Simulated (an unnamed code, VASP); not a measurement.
**Two plane-wave programs on CoO**

```
CELL_PARAMETERS angstrom
0.00000 2.12453 2.12453
2.12453 0.00000 2.12453
2.12453 2.12453 0.00000
ATOMIC_POSITIONS crystal
Co 0.00000 0.00000 0.00000
O 0.50000 0.50000 0.50000
```

Alike in both runs: task single point; functional PBE; k mesh 14 × 14 × 14; occupations gaussian, width 0.05 eV; no spin polarisation.

|  | VASP | unnamed code |
| --- | --- | --- |
| version | VASP 6.6.1 | unnamed code |
| potentials or method | VASP PAW PBE potentials, release 64 (Co, O) | scalar-relativistic, plane waves, PAW |
| plane-wave cutoff (eV) | 520 | 420 |
| valence electrons in the cell | 15 | 23 |

|  | VASP | unnamed code | unnamed code less VASP |
| --- | --- | --- | --- |
| gap on the k mesh at the Fermi level (eV) | none | none | - |
| pressure (GPa) | -18.7 | -18.6 | +0.10 |

A gap of «none» marks a metal or a gap that the smearing closes. The two sets of potentials don't hold the same shells in valence.

Caveats: so large a pressure means that the cell lies far from this level's equilibrium, or that cutoff or potentials fall short (VASP); an odd number of electrons without spin polarisation forces a metal; a magnetic or distorted state may lie lower; the run has no spin polarisation; semilocal functionals often make such compounds metallic where correlation or magnetic order opens a gap, which also shifts bond lengths. Spin polarisation is off, so any magnetic state and its effect on volume and gap are missing.

How long it took:

- unnamed code: 3.3 s of wall time on 2 threads of an Intel Xeon at 2.5 GHz (Skylake/Cascade Lake), started by `dft run input.yaml --threads 2 --pin off --max-ram 5120MiB --backend cpu --events-out ev --progress --plain --runs-dir out`.

Each time is that of a single run on a host shared with other jobs, which can slow it. A time includes anything else that the run computed. The unnamed code was a development build. These times show the scale of the cost.
